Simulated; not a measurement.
ScPt: levels with and without spin–orbit coupling

```yaml
crystal:
  lattice:
    - [3.27000, 0.00000, 0.00000]
    - [0.00000, 3.27000, 0.00000]
    - [0.00000, 0.00000, 3.27000]
  atoms:
    - { symbol: Sc, position: [0.50000, 0.50000, 0.50000] }
    - { symbol: Pt, position: [0.00000, 0.00000, 0.00000] }
```

Atom numbers follow the list: Sc1, Pt2.

The cell is COD entry 1537628, as deposited and not checked against the literature; nothing was relaxed.

Spin polarisation is left out, and whether a magnetic state lies lower isn't shown here.

All numbers are computed: DFT, PBE, all-electron LAPW, scalar-relativistic; DFT, PBE, all-electron LAPW, Dirac equation with spin-orbit coupling.

Settings: a Γ-centred 10×10×10 k mesh, Fermi–Dirac smearing of 0.05 eV, basis error target 0.25 meV/atom, no spin polarisation.

Levels between -6 and 3 eV, each run counted from its own valence-band top where it has a gap, else its Fermi level. Scalar levels are listed once for both spins; with the coupling every spinor state is counted. Levels near the edges of the range can cross them.

(1) At Γ (0.000, 0.000, 0.000) the scalar-relativistic levels are -5.26 (×2), -2.87 (×3), 1.44 (×2). What are they with spin–orbit coupling?

(2) At M (0.500, 0.500, 0.000) the scalar-relativistic levels are -5.56, -5.34, -3.92 (×2), -1.62, -0.83, 0.26 (×2), 1.94. What are they with spin–orbit coupling?

(3) At X (0.000, 0.500, 0.000) the scalar-relativistic levels are -5.63, -4.41, -3.36, -3.26 (×2), -2.47, -0.93, -0.13, 1.16 (×2), 2.67. What are they with spin–orbit coupling?

Answers

(1) -5.39 (×4), -3.06 (×4), -2.37 (×2), 1.48 (×4).

(2) -5.66 (×2), -5.46 (×2), -4.13 (×2), -3.73 (×2), -1.58 (×2), -0.78 (×2), -0.18 (×2), 0.58 (×2), 1.99 (×2).

(3) -5.67 (×2), -4.67 (×2), -3.64 (×2), -3.39 (×2), -3.04 (×2), -2.24 (×2), -0.80 (×2), -0.10 (×2), 1.09 (×2), 1.27 (×2), 2.71 (×2).

Time and hardware: of two timed runs behind this (inputs of 2 atoms), the shorter took 39 s of wall time and the longer 3.1 min, on one thread (processor not recorded). Launch command of the longer: `dft run input.yaml --threads 1 --pin off --max-ram 2048MiB --backend cpu --events-out ev --progress --plain --runs-dir out`. The program was a development build.
